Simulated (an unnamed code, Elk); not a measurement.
# Spin–orbit splittings in YS

```xyz
2
Lattice="0.0000 2.7437 2.7437 2.7437 0.0000 2.7437 2.7437 2.7437 0.0000" Properties=species:S:1:pos:R:3 pbc="T T T"
Y     2.7437    2.7437    2.7437
S     0.0000    0.0000    0.0000
```

Atom numbers follow the list: Y1, S2.

The cell is COD entry 1539528, as deposited and not checked against the literature; nothing was relaxed.

Spin polarisation is left out, and whether a magnetic state lies lower isn't shown here.

All numbers are computed: DFT, PBE, all-electron APW+lo, Dirac cores, scalar-relativistic bands (Elk 11.2.3 with local patches); DFT, PBE, all-electron APW+lo, Dirac cores, scalar-relativistic bands with second-variational spin-orbit coupling (Elk 11.2.3 with local patches).

Numerical set-up: a Γ-centred 9×9×9 k mesh, Fermi–Dirac smearing of 0.0136 eV, R·Kmax = 8 on the mean sphere radius, lmax = 10, no spin polarisation; local orbitals for empty d or f shells were added to the species files; the unnamed code's LAPW agrees with Elk's plain run of this crystal in finding no gap (where the two part, Elk's levels and gaps are left out).

Levels between -8 and 5 eV, each run counted from its own valence-band top where it has a gap, else its Fermi level. Scalar levels are listed once for both spins; with the coupling every spinor state is counted. Levels near the edges of the range can cross them.

Q: At Γ (0.000, 0.000, 0.000) the scalar-relativistic levels are -3.46 (×3), -0.19 (×3), 0.65 (×2), 1.33. What are they with spin–orbit coupling?

A: -3.54 (×2), -3.41 (×4), -0.20 (×4), -0.16 (×2), 0.65 (×4), 1.33 (×2).

Q: At L (0.500, 0.500, 0.500) the scalar-relativistic levels are -7.14, -5.29 (×2), 2.04, 2.70, 2.79 (×2). What are they with spin–orbit coupling?

A: -7.14 (×2), -5.31 (×2), -5.27 (×2), 2.04 (×2), 2.69 (×2), 2.78 (×2), 2.82 (×2).

Wall time of the runs with 2 atoms in the input: unnamed code, 4.5 s on one thread (processor not recorded). Time covers all that its run computed. Some hosts were shared, and the unnamed code was a development build.
